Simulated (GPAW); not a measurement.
**Fe in GPAW: the effect of target pressure**

The system is Fe.

```
CELL_PARAMETERS angstrom
-1.44300 1.44300 1.44300
1.44300 -1.44300 1.44300
1.44300 1.44300 -1.44300
ATOMIC_POSITIONS crystal
Fe 0.00000 0.00000 0.00000
```

Alike in all runs:

```yaml
Program: GPAW 26.7.0
Task: relaxation of cell and atoms
Functional: PBEsol
Potentials_or_basis: PAW data sets generated in the run's folder for this functional
Cutoff: 600 eV
Basis: pw
k_mesh: 10 × 10 × 10
Occupations: fermi-dirac, width 0.05 eV
Spin: collinear spin, ferromagnetic start
Starting_moments: "[3.0] μB"
```

Each run relaxes the cell or the atoms first.

```tsv
target pressure	target pressure	relaxed volume (Å³/atom)	moment (μB)
0 GPa	-	10.98	2.13
2 GPa	2 GPa	10.89	2.12
5 GPa	5 GPa	?	?
10 GPa	10 GPa	10.56	2.09
20 GPa	20 GPa	10.18	2.00
30 GPa	30 GPa	9.88	1.93
```

Problem. What does the run with target pressure 5 GPa give?

Solution. Relaxed volume 10.77 Å³/atom; moment 2.11 μB.

Worked out: In Murnaghan's law V^(-B') rises as a straight line in P. The other rows fit best with B' = 3.6, V0 = 10.98 Å³/atom and B0 = 232 GPa, which gives 10.76 Å³/atom at 5 GPa, against the run's 10.77. A parabola through the other rows of the moment, of slope -0.00529 μB per GPa there, gives 2.11 μB, against the run's 2.11.

Caveats: each step starts from the last one's moments, so a moment once lost doesn't come back; the real-space grid changes only in steps as the cell moves; the volume moved by over 15 % at a fixed basis, so the end points are rough (some runs).

Runs at the PBE level aren't shown here.

Timing: 6 timed runs behind this (PBEsol cell relaxation) took 47 to 49 s of wall time each (median 48 s), on one thread of Arm Neoverse V1. The hosts were shared with other jobs, which can slow a run.
